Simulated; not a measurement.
BaNi$_{2}$P$_{2}$ (I4/mmm): electronic heat capacity and spin susceptibility from the density of states

Level of theory: DFT PBE, scalar-relativistic, plane waves, PAW.

Settings: cutoff 420 eV, Γ-centred mesh 12×12×12 on the computed 5-atom cell, Gaussian smearing of 0.10 eV; no spin polarisation.

Relaxed cell: I4/mmm, a = 3.932 Å, b = 3.932 Å, c = 11.992 Å, α = 90.00°, β = 90.00°, γ = 90.00°, 5 atoms in the primitive cell. Whether it is the stable form of this composition wasn't checked.

The density of states at the Fermi level is 3.657 states/eV in the cell of 5 atoms (1 formula unit; both spins, tetrahedra on a 18×18×18 mesh).

Problem. What Sommerfeld coefficient and Pauli susceptibility does this give?

Solution. Per formula unit N(E_F) = 3.657 states/eV. γ = (π²/3) k_B² N(E_F) N_A = 2.357 mJ/(mol K²) per state/eV, so γ = 8.6 mJ/(mol K²), a mole of formula units. χ_P = μ_B² N(E_F) N_A = 3.23×10⁻⁵ emu/mol per state/eV gives 11.8×10⁻⁵ emu/mol. This is the bare band result: a measured γ of the same phase is as a rule larger by a factor 1 + λ from phonons and spin fluctuations, the spin part of χ is larger by the Stoner factor, and a measured χ also holds orbital and core terms. N(E_F) at one energy is sensitive to the mesh where the density of states has sharp peaks.

Spin-orbit coupling is left out, which matters for the bands of heavy elements. Spin polarisation was left out, and a magnetic state may lie lower.

A ferromagnetic start lost its moments in a first run, so spin was left out; other magnetic orders weren't tried.

Cost: 1 run of about 3.2 core-minutes, on Arm Neoverse V1 (shared hosts).